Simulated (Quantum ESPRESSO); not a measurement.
# TlBiTe2 (R-3m) in Quantum ESPRESSO: notebook

The runs below take TlBiTe2 through single point, equation of state, band structure, with LDA.

Program: Quantum ESPRESSO 7.5. These are calculated values, not measurements. Logs are shortened: lines on timing, memory, paths and dates and some standing lists are left out, and cuts for length are marked.

## Step 1: The crystal as given

It takes space group R-3m (No. 166, trigonal). The conventional cell has a = 4.527 Å, b = 4.527 Å, c = 23.118 Å, α = 90.00°, β = 90.00°, γ = 120.00°. Bi (site symmetry -3m) has 6 Te at 3.25 Å as nearest neighbours. Tl (site symmetry -3m) is surrounded by 6 Te at 3.25 Å. Around Te (site symmetry 3m) lie 3 Bi at 3.25 Å and 3 Tl at 3.25 Å.

## Step 2: Single point, LDA, 32.13 Å³/atom

The input, pw.in:

```
&CONTROL
  calculation = 'scf'
  prefix = 'pwscf'
  outdir = './tmp'
  pseudo_dir = './pseudo'
  tstress = .true.
  disk_io = 'nowf'
/
&SYSTEM
  ibrav = 0
  nat = 4
  ntyp = 3
  ecutwfc = 80
  nbnd = 40
  occupations = 'smearing'
  smearing = 'fd'
  degauss = 0.00367493
/
&ELECTRONS
  conv_thr = 8d-10
  electron_maxstep = 120
  mixing_beta = 0.5
/
ATOMIC_SPECIES
Bi   208.9804 Bi.upf
Tl   204.3800 Tl.upf
Te   127.6000 Te.upf
CELL_PARAMETERS angstrom
   2.2171274539    1.2800591324    7.5485704874
  -2.2171274539    1.2800591324    7.5485704874
   0.0000000000   -2.5601182646    7.5485704874
ATOMIC_POSITIONS crystal
Bi     0.5000000000    0.5000000000    0.5000000000
Tl     0.0000000000    0.0000000000    0.0000000000
Te     0.2500000000    0.2500000000    0.2500000000
Te     0.7500000000    0.7500000000    0.7500000000
K_POINTS automatic
5 5 5 0 0 0
```

Potentials or basis: PseudoDojo 0.4.1 SR LDA standard.

Run with:

```console
$ OMP_NUM_THREADS=1 mpirun -n 2 pw.x -nk 2 -in pw.in > pw.out
```

pw.out:

```text
This program is part of the open-source Quantum ESPRESSO suite
     for quantum simulation of materials; please cite
[... 13 lines left out ...]
     --------------------
     sticks:   dense  smooth     PW     G-vecs:    dense   smooth      PW
     Sum        3085    3085    889                83757    83757   13075

     Using Slab Decomposition

     bravais-lattice index     =            0
     lattice parameter (alat)  =      15.0628  a.u.
     unit-cell volume          =     867.4276 (a.u.)^3
     number of atoms/cell      =            4
     number of atomic types    =            3
     number of electrons       =        60.00
     number of Kohn-Sham states=           40
     kinetic-energy cutoff     =      80.0000  Ry
     charge density cutoff     =     320.0000  Ry
     scf convergence threshold =      8.0E-10
     mixing beta               =       0.5000
     number of iterations used =            8  plain     mixing
     Exchange-correlation= SLA  PW   NOGX NOGC
                           (   1   4   0   0   0   0   0)

     celldm(1)=  15.062803  celldm(2)=   0.000000  celldm(3)=   0.000000
     celldm(4)=   0.000000  celldm(5)=   0.000000  celldm(6)=   0.000000

     crystal axes: (cart. coord. in units of alat)
               a(1) = (   0.278153   0.160592   0.947017 )
               a(2) = (  -0.278153   0.160592   0.947017 )
               a(3) = (   0.000000  -0.321183   0.947017 )

     reciprocal axes: (cart. coord. in units 2 pi/alat)
               b(1) = (  1.797572  1.037829  0.351982 )
               b(2) = ( -1.797572  1.037829  0.351982 )
               b(3) = (  0.000000 -2.075657  0.351982 )

     PseudoPot. # 1 for Bi read from file:
     Bi.upf
     Pseudo is Norm-conserving + core correction, Zval = 15.0
     Generated using ONCVPSP code by D. R. Hamann
     Using radial grid of 1454 points,  6 beta functions with:
                l(1) =   0
                l(2) =   0
                l(3) =   1
                l(4) =   1
                l(5) =   2
                l(6) =   2

     PseudoPot. # 2 for Tl read from file:
     Tl.upf
     Pseudo is Norm-conserving + core correction, Zval = 13.0
     Generated using ONCVPSP code by D. R. Hamann
     Using radial grid of 1936 points,  6 beta functions with:
                l(1) =   0
                l(2) =   0
                l(3) =   1
                l(4) =   1
                l(5) =   2
                l(6) =   2

     PseudoPot. # 3 for Te read from file:
     Te.upf
     Pseudo is Norm-conserving + core correction, Zval = 16.0
     Generated using ONCVPSP code by D. R. Hamann
     Using radial grid of 1278 points,  6 beta functions with:
                l(1) =   0
                l(2) =   0
                l(3) =   1
                l(4) =   1
                l(5) =   2
                l(6) =   2

     atomic species   valence    mass     pseudopotential
     Bi               15.00   208.98040     Bi( 1.00)
     Tl               13.00   204.38000     Tl( 1.00)
     Te               16.00   127.60000     Te( 1.00)

     12 Sym. Ops., with inversion, found

   Cartesian axes

     site n.     atom                  positions (alat units)
         1        Bi     tau(   1) = (   0.0000000   0.0000000   1.4205255  )
         2        Tl     tau(   2) = (   0.0000000   0.0000000   0.0000000  )
         3        Te     tau(   3) = (   0.0000000   0.0000000   0.7102628  )
         4        Te     tau(   4) = (  -0.0000000   0.0000000   2.1307883  )

     number of k points=    19  Fermi-Dirac smearing, width (Ry)=  0.0037
                       cart. coord. in units 2pi/alat
        k(    1) = (   0.0000000   0.0000000   0.0000000), wk =   0.0160000
        k(    2) = (   0.0000000  -0.4151315   0.0703965), wk =   0.0960000
        k(    3) = (   0.0000000  -0.8302629   0.1407930), wk =   0.0960000
        k(    4) = (  -0.3595144  -0.2075657   0.1407930), wk =   0.0960000
        k(    5) = (  -0.3595144  -0.6226972   0.2111894), wk =   0.1920000
        k(    6) = (  -0.3595144   1.0378286  -0.0703965), wk =   0.1920000
[... 11 lines left out ...]
        k(   18) = (   0.0000000   0.0000000   0.4223789), wk =   0.0320000
        k(   19) = (   0.0000000   1.6605258   0.1407930), wk =   0.0960000

     Dense  grid:    83757 G-vectors     FFT dimensions: (  90,  90,  90)

     Initial potential from superposition of free atoms

     starting charge      59.9954, renormalised to      60.0000
     Starting wfcs are   36 randomized atomic wfcs +    4 random wfcs

     Self-consistent Calculation

     iteration #  1     ecut=    80.00 Ry     beta= 0.50
     Davidson diagonalization with overlap
     ethr =  1.00E-02,  avg # of iterations =  4.3

     Threshold (ethr) on eigenvalues was too large:
     Diagonalizing with lowered threshold

     Davidson diagonalization with overlap
     ethr =  1.31E-04,  avg # of iterations =  4.7

     total energy              =    -703.76427220 Ry
     estimated scf accuracy    <       0.07659099 Ry

     iteration #  2     ecut=    80.00 Ry     beta= 0.50
     Davidson diagonalization with overlap
     ethr =  1.28E-04,  avg # of iterations =  3.9

     total energy              =    -703.77328004 Ry
     estimated scf accuracy    <       0.09447174 Ry

     iteration #  3     ecut=    80.00 Ry     beta= 0.50
     Davidson diagonalization with overlap
     ethr =  1.28E-04,  avg # of iterations =  2.0

     total energy              =    -703.79140349 Ry
     estimated scf accuracy    <       0.00489669 Ry
[... 26 lines left out ...]
     total energy              =    -703.79205972 Ry
     estimated scf accuracy    <       0.00000002 Ry

     iteration #  8     ecut=    80.00 Ry     beta= 0.50
     Davidson diagonalization with overlap
     ethr =  3.89E-11,  avg # of iterations =  3.2

     total energy              =    -703.79205972 Ry
     estimated scf accuracy    <          1.9E-09 Ry

     iteration #  9     ecut=    80.00 Ry     beta= 0.50
     Davidson diagonalization with overlap
     ethr =  3.10E-12,  avg # of iterations =  2.1

     End of self-consistent calculation

          k = 0.0000 0.0000 0.0000 ( 10505 PWs)   bands (ev):

   -27.0069 -27.0069 -27.0064 -27.0064 -27.0047 -27.0043 -26.9984 -26.9984
   -26.9982 -26.9982 -13.5615 -13.5615 -13.5444 -13.5444 -13.5433  -3.5995
    -1.6658  -1.5255  -1.5255  -1.4669  -1.4309  -1.4309  -0.2402   4.4121
     7.4658   7.7697   7.7697   8.5200   8.5200   9.8300   9.9567  10.2950
    10.2950  13.7505  14.0587  14.0587  14.8554  15.3073  15.3073  16.7184

          k = 0.0000-0.4151 0.0704 ( 10483 PWs)   bands (ev):

   -27.0069 -27.0069 -27.0067 -27.0065 -27.0045 -27.0042 -26.9984 -26.9982
   -26.9981 -26.9979 -13.5634 -13.5577 -13.5468 -13.5446 -13.5410  -3.2763
    -1.9118  -1.5133  -1.4595  -1.4383  -1.4225  -1.1337  -0.2085   3.7800
     6.1624   7.3037   7.3427   8.0226   8.2626   8.9461  10.8496  11.1205
    11.3959  13.3926  13.7894  14.0002  14.3374  15.8289  16.5047  16.5510

          k = 0.0000-0.8303 0.1408 ( 10472 PWs)   bands (ev):
[... 57 lines left out ...]
   -27.0069 -27.0069 -27.0065 -27.0065 -27.0046 -27.0044 -26.9984 -26.9984
   -26.9982 -26.9982 -13.5615 -13.5615 -13.5444 -13.5444 -13.5433  -3.5539
    -1.8896  -1.5255  -1.5255  -1.4636  -1.4309  -1.4309   0.0464   4.1578
     7.7098   7.7933   7.7933   8.4401   8.4401   9.3521  10.4521  10.4521
    10.5184  13.2347  13.7111  13.7111  14.9011  15.4921  15.4921  16.6526

          k = 0.0000-0.4151 0.2816 ( 10465 PWs)   bands (ev):

   -27.0069 -27.0068 -27.0067 -27.0066 -27.0044 -27.0042 -26.9983 -26.9982
   -26.9980 -26.9979 -13.5634 -13.5577 -13.5468 -13.5446 -13.5410  -3.2272
    -1.8955  -1.5131  -1.4987  -1.4394  -1.4226  -1.4112   0.1184   3.8021
     6.0888   6.9514   7.1534   8.3256   8.5009   9.2845  10.7478  10.7505
    10.9481  13.6853  13.9993  14.1931  14.2267  16.1471  16.6650  17.1120

          k = 0.0000 1.2454-0.0000 ( 10480 PWs)   bands (ev):

   -27.0071 -27.0068 -27.0067 -27.0066 -27.0041 -27.0040 -26.9983 -26.9982
   -26.9975 -26.9974 -13.5673 -13.5526 -13.5501 -13.5437 -13.5367  -2.5362
    -1.7709  -1.5066  -1.4760  -1.4151  -1.3946  -1.2555  -0.3484   3.3170
     5.6845   6.3289   6.5406   6.5701   7.8512   8.2732  11.2148  11.2857
    12.9356  12.9568  13.9585  14.4130  14.7009  16.3017  17.3687  18.0524

          k = 0.0000 0.8303 0.0704 ( 10493 PWs)   bands (ev):

   -27.0071 -27.0068 -27.0068 -27.0065 -27.0041 -27.0040 -26.9982 -26.9982
   -26.9975 -26.9974 -13.5673 -13.5526 -13.5501 -13.5437 -13.5367  -2.4146
    -2.1469  -1.5066  -1.4703  -1.4102  -1.3945  -0.7981  -0.4860   3.2499
     4.6695   6.5712   6.7571   7.7787   7.8412   8.5377  10.5182  11.2976
    11.5665  13.1129  14.1533  14.4023  15.4050  15.7856  17.7536  18.4632

          k =-0.3595-0.2076 0.3520 ( 10446 PWs)   bands (ev):

   -27.0068 -27.0068 -27.0068 -27.0065 -27.0044 -27.0043 -26.9983 -26.9983
   -26.9980 -26.9979 -13.5634 -13.5577 -13.5468 -13.5446 -13.5410  -3.1932
    -2.0175  -1.5131  -1.4662  -1.4438  -1.4224  -1.4007   0.2273   3.5837
     6.6634   7.0773   7.1575   7.6193   8.4498   9.0110  10.8661  10.9347
    12.0081  13.1335  13.6269  13.6433  14.3818  15.3520  16.0016  16.9161

          k =-0.3595 1.4530 0.0704 ( 10492 PWs)   bands (ev):

   -27.0070 -27.0070 -27.0067 -27.0066 -27.0041 -27.0041 -26.9982 -26.9981
   -26.9977 -26.9976 -13.5641 -13.5556 -13.5485 -13.5452 -13.5377  -2.6811
    -1.8406  -1.5773  -1.4413  -1.4316  -1.4052  -1.2481  -0.1473   3.3019
     5.9631   6.1794   6.9406   7.1089   7.5205   7.9993  11.5563  11.9296
    12.5375  13.3502  13.5525  14.0494  14.5392  15.1001  18.1724  18.5574

          k =-0.3595 1.0378 0.1408 ( 10499 PWs)   bands (ev):

   -27.0072 -27.0070 -27.0067 -27.0066 -27.0039 -27.0039 -26.9980 -26.9980
   -26.9976 -26.9975 -13.5642 -13.5554 -13.5489 -13.5449 -13.5362  -2.1648
    -1.8788  -1.5841  -1.4381  -1.4101  -1.3903  -1.0079  -0.5814   3.1618
     4.9210   5.8749   6.1139   7.6108   7.6710   8.1930  11.1233  11.3091
    12.0561  13.5503  14.0319  15.1646  15.4418  16.7663  17.1238  17.5852

          k = 1.0785 0.6227-0.2112 ( 10487 PWs)   bands (ev):

   -27.0072 -27.0068 -27.0068 -27.0065 -27.0041 -27.0040 -26.9982 -26.9982
   -26.9975 -26.9974 -13.5673 -13.5526 -13.5501 -13.5437 -13.5367  -2.5243
    -1.6874  -1.5061  -1.4885  -1.4259  -1.4050  -1.3945  -0.2575   3.3742
     5.1850   6.1710   6.3948   7.2016   8.3539   9.1264  10.2988  10.5255
    11.7025  12.6918  14.7489  14.9975  15.3347  17.0333  18.0320  18.1868

          k = 0.0000 0.0000 0.4224 ( 10441 PWs)   bands (ev):

   -27.0068 -27.0068 -27.0066 -27.0066 -27.0046 -27.0044 -26.9983 -26.9983
   -26.9983 -26.9983 -13.5615 -13.5615 -13.5444 -13.5444 -13.5433  -3.4658
    -2.1826  -1.5255  -1.5255  -1.4626  -1.4310  -1.4310   0.4621   3.7505
     7.8423   7.8423   8.1800   8.3119   8.3119   8.8908  10.7297  10.7297
    11.1409  12.4802  13.2125  13.2125  15.0636  15.6851  15.9067  15.9068

          k = 0.0000 1.6605 0.1408 ( 10464 PWs)   bands (ev):

   -27.0069 -27.0067 -27.0067 -27.0066 -27.0043 -27.0043 -26.9983 -26.9982
   -26.9980 -26.9979 -13.5634 -13.5577 -13.5468 -13.5446 -13.5410  -3.1707
    -1.9815  -1.5718  -1.5130  -1.4477  -1.4349  -1.4225   0.3392   3.6715
     6.3206   6.9142   7.0458   8.0029   8.5836   9.5533  10.4024  10.5703
    11.5616  13.4076  13.9423  14.1049  14.1781  15.8699  16.1970  17.6529

     the Fermi energy is     9.8903 ev

!    total energy              =    -703.79205972 Ry
     estimated scf accuracy    <          2.1E-10 Ry
     smearing contrib. (-TS)   =      -0.00008662 Ry
     internal energy E=F+TS    =    -703.79197311 Ry

     The total energy is F=E-TS. E is the sum of the following terms:
     one-electron contribution =    -260.38639010 Ry
     hartree contribution      =     160.88330651 Ry
     xc contribution           =    -177.77055519 Ry
     ewald contribution        =    -426.51833432 Ry

     convergence has been achieved in   9 iterations

     Computing stress (Cartesian axis) and pressure

          total   stress  (Ry/bohr**3)                   (kbar)     P=       -4.44
  -0.00000433  -0.00000000  -0.00000000           -0.64       -0.00       -0.00
   0.00000000  -0.00000433   0.00000000            0.00       -0.64        0.00
   0.00000000   0.00000000  -0.00008184            0.00        0.00      -12.04

=------------------------------------------------------------------------------=
   JOB DONE.
=------------------------------------------------------------------------------=
```

It took 3.5 min on 2 MPI ranks of Arm Neoverse V1, shared host; peak memory 0.48 GiB.

What came out:

| Quantity | Value |
| --- | --- |
| Free energy | -9575.5788 eV |
| Pressure | -0.4 GPa |
| Band gap on the k mesh | 0.13 eV, direct |

Caveat: spin-orbit coupling is left out, which as a rule narrows the gap of such compounds by several tenths of an eV; an odd mesh through Γ misses points on the zone boundary, where band edges often lie.

## Step 3: Single point, LDA, 32.82 Å³/atom

Edit pw.in of step 2 so:

```diff
@@ -28,5 +28,5 @@
 CELL_PARAMETERS angstrom
-   2.2171274539    1.2800591324    7.5485704874
-  -2.2171274539    1.2800591324    7.5485704874
-   0.0000000000   -2.5601182646    7.5485704874
+   2.2327415420    1.2890739303    7.6017311860
+  -2.2327415420    1.2890739303    7.6017311860
+   0.0000000000   -2.5781478605    7.6017311860
 ATOMIC_POSITIONS crystal
```

Potentials or basis: PseudoDojo 0.4.1 SR LDA standard.

Run with:

```console
$ OMP_NUM_THREADS=1 mpirun -n 2 pw.x -nk 2 -in pw.in > pw.out
```

Run time: 3.5 min. Hardware: 2 MPI ranks of Arm Neoverse V1, shared host; peak memory 0.48 GiB.

Results (log left out):

```
Free energy            : -9575.5632 eV
Pressure               : -1.4 GPa
Band gap on the k mesh : 0.18 eV, direct
```

Caveat: spin-orbit coupling is left out, which as a rule narrows the gap of such compounds by several tenths of an eV; an odd mesh through Γ misses points on the zone boundary, where band edges often lie.

## Step 4: Single point, LDA, 33.50 Å³/atom

Edit pw.in of step 3 so:

```diff
@@ -28,5 +28,5 @@
 CELL_PARAMETERS angstrom
-   2.2327415420    1.2890739303    7.6017311860
-  -2.2327415420    1.2890739303    7.6017311860
-   0.0000000000   -2.5781478605    7.6017311860
+   2.2481402461    1.2979643763    7.6541585750
+  -2.2481402461    1.2979643763    7.6541585750
+   0.0000000000   -2.5959287525    7.6541585750
 ATOMIC_POSITIONS crystal
```

Run with:

```console
$ OMP_NUM_THREADS=1 mpirun -n 2 pw.x -nk 2 -in pw.in > pw.out
```

Wall time 3.6 min (2 MPI ranks of Arm Neoverse V1, shared host); peak memory 0.5 GiB.

It converged, with:

* Free energy: -9575.5323 eV
* Pressure: -2.2 GPa
* Band gap on the k mesh: 0.23 eV, direct

Caveat: spin-orbit coupling is left out, which as a rule narrows the gap of such compounds by several tenths of an eV; an odd mesh through Γ misses points on the zone boundary, where band edges often lie.

## Step 5: Single point, LDA, 34.19 Å³/atom

Edit pw.in of step 4 so:

```diff
@@ -28,5 +28,5 @@
 CELL_PARAMETERS angstrom
-   2.2481402461    1.2979643763    7.6541585750
-  -2.2481402461    1.2979643763    7.6541585750
-   0.0000000000   -2.5959287525    7.6541585750
+   2.2633308437    1.3067346719    7.7058774315
+  -2.2633308437    1.3067346719    7.7058774315
+   0.0000000000   -2.6134693437    7.7058774315
 ATOMIC_POSITIONS crystal
```

Run with:

```console
$ OMP_NUM_THREADS=1 mpirun -n 2 pw.x -nk 2 -in pw.in > pw.out
```

It took 3.6 min on 2 MPI ranks of Arm Neoverse V1, shared host; peak memory 0.5 GiB.

Results (log left out):

* Free energy: -9575.4879 eV
* Pressure: -3.0 GPa
* Band gap on the k mesh: 0.27 eV, direct

Caveat: spin-orbit coupling is left out, which as a rule narrows the gap of such compounds by several tenths of an eV; an odd mesh through Γ misses points on the zone boundary, where band edges often lie.

## Step 6: Single point, LDA, 34.87 Å³/atom

Edit pw.in of step 5 so:

```diff
@@ -28,5 +28,5 @@
 CELL_PARAMETERS angstrom
-   2.2633308437    1.3067346719    7.7058774315
-  -2.2633308437    1.3067346719    7.7058774315
-   0.0000000000   -2.6134693437    7.7058774315
+   2.2783202265    1.3153887961    7.7569112196
+  -2.2783202265    1.3153887961    7.7569112196
+   0.0000000000   -2.6307775921    7.7569112196
 ATOMIC_POSITIONS crystal
```

Potentials or basis: PseudoDojo 0.4.1 SR LDA standard.

Run with:

```console
$ OMP_NUM_THREADS=1 mpirun -n 2 pw.x -nk 2 -in pw.in > pw.out
```

Wall time 3.6 min (2 MPI ranks of Arm Neoverse V1, shared host); peak memory 0.5 GiB.

The run converged. Its results:

```yaml
Free_energy: -9575.4316 eV
Pressure: -3.6 GPa
Band_gap_on_the_k_mesh: 0.32 eV, direct
```

Caveat: spin-orbit coupling is left out, which as a rule narrows the gap of such compounds by several tenths of an eV; an odd mesh through Γ misses points on the zone boundary, where band edges often lie.

## Step 7: Single point, LDA, 35.55 Å³/atom

Edit pw.in of step 6 so:

```diff
@@ -28,5 +28,5 @@
 CELL_PARAMETERS angstrom
-   2.2783202265    1.3153887961    7.7569112196
-  -2.2783202265    1.3153887961    7.7569112196
-   0.0000000000   -2.6307775921    7.7569112196
+   2.2931149283    1.3239305211    7.8072821844
+  -2.2931149283    1.3239305211    7.8072821844
+   0.0000000000   -2.6478610422    7.8072821844
 ATOMIC_POSITIONS crystal
```

Run with:

```console
$ OMP_NUM_THREADS=1 mpirun -n 2 pw.x -nk 2 -in pw.in > pw.out
```

Wall time 3.7 min (2 MPI ranks of Arm Neoverse V1, shared host); peak memory 0.52 GiB.

It converged, with:

- Free energy: -9575.3646 eV
- Pressure: -4.2 GPa
- Band gap on the k mesh: 0.36 eV, direct

Caveat: spin-orbit coupling is left out, which as a rule narrows the gap of such compounds by several tenths of an eV; an odd mesh through Γ misses points on the zone boundary, where band edges often lie.

## Step 8: Single point, LDA, 36.24 Å³/atom

Edit pw.in of step 7 so:

```diff
@@ -28,5 +28,5 @@
 CELL_PARAMETERS angstrom
-   2.2931149283    1.3239305211    7.8072821844
-  -2.2931149283    1.3239305211    7.8072821844
-   0.0000000000   -2.6478610422    7.8072821844
+   2.3077211496    1.3323634270    7.8570114372
+  -2.3077211496    1.3323634270    7.8570114372
+   0.0000000000   -2.6647268538    7.8570114372
 ATOMIC_POSITIONS crystal
```

Run with:

```console
$ OMP_NUM_THREADS=1 mpirun -n 2 pw.x -nk 2 -in pw.in > pw.out
```

Run time: 3.7 min. Hardware: 2 MPI ranks of Arm Neoverse V1, shared host; peak memory 0.52 GiB.

It converged, with:

| Quantity | Value |
| --- | --- |
| Free energy | -9575.2884 eV |
| Pressure | -4.7 GPa |
| Band gap on the k mesh | 0.40 eV, direct |

Caveat: spin-orbit coupling is left out, which as a rule narrows the gap of such compounds by several tenths of an eV; an odd mesh through Γ misses points on the zone boundary, where band edges often lie.

## Step 9: Equation of state, LDA

Potentials or basis: PseudoDojo 0.4.1 SR LDA standard.

No new run: the results of the series are fitted here.

Results:

- Equilibrium volume: 31.85 Å³/atom (rough: see the caveat)
- Bulk modulus at fixed shape and positions: 50 GPa (rough)

Energy against volume, from the lowest point:
| volume (Å³/atom) | energy (meV/atom) |
| --- | --- |
| 32.135 | 0.00 |
| 32.819 | 3.90 |
| 33.502 | 11.62 |
| 34.186 | 22.72 |
| 34.870 | 36.81 |
| 35.553 | 53.54 |
| 36.237 | 72.60 |

Caveat: the minimum lies near or beyond the end of the volumes run; the cell was scaled at fixed shape and fractional positions, which overstates the stiffness of a crystal with free parameters, most of all of layers and chains; spin-orbit coupling is left out, which moves the levels of the heavy elements.

(Part 1 of 2 ends here.)
